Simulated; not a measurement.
The system is GdSi2Rh2.

```
Gd Rh Si
1.0
    -2.02712    2.02712    5.00637
     2.02712   -2.02712    5.00637
     2.02712    2.02712   -5.00637
Gd Rh Si
1 2 2
Cartesian
  0.0000 0.0000 0.0000
  2.0271 0.0000 2.5032
  0.0000 2.0271 2.5032
  0.0000 0.0000 3.7735
  0.0000 0.0000 6.2393
```

The cell is a database's computed one.

Base run:

| Item | Value |
| --- | --- |
| Program | unnamed code |
| Functional | PBEsol |
| Potentials or basis | built-in PAW |
| Cutoff | 420 eV (not typed: the program's choice for these potentials) |
| k mesh | 9 × 9 × 9 |
| Occupations | fermi-dirac, width 0.05 eV |
| Spin | no spin polarisation |

Its results: band gap on the k mesh none (metal or under the smearing width); pressure -3.8 GPa; largest force 0.159 eV/Å.

Task: The run is repeated on the same cell with these changes: spin from no spin polarisation to collinear spin, ferromagnetic start. What comes out?

Result: Band gap on the k mesh none (metal or under the smearing width); pressure -3.2 GPa; net moment 7.12 μB per cell; site moments Gd +6.98; Rh +0.02; Si -0.00 μB; largest force 0.054 eV/Å.

Caveats: without U or exact exchange the f levels are misplaced, which can close gaps and shift moments and volumes; the PAW data sets come from PBE, with cores solved anew for the run's functional, which leaves a small shift of forces and pressure; spin-orbit coupling is left out, which moves the levels of the heavy elements (some runs).

Cost: of two timed runs behind this (PBEsol single point; inputs of 5 atoms), the shorter needed 15 s of wall time and the longer 32 s, on 2 threads of Arm Neoverse V1. Launch command: `dft run input.yaml --threads 2 --pin off --max-ram 5632MiB --backend cpu --events-out ev --progress --plain --runs-dir out`. The hosts were shared, and the program was a development build.
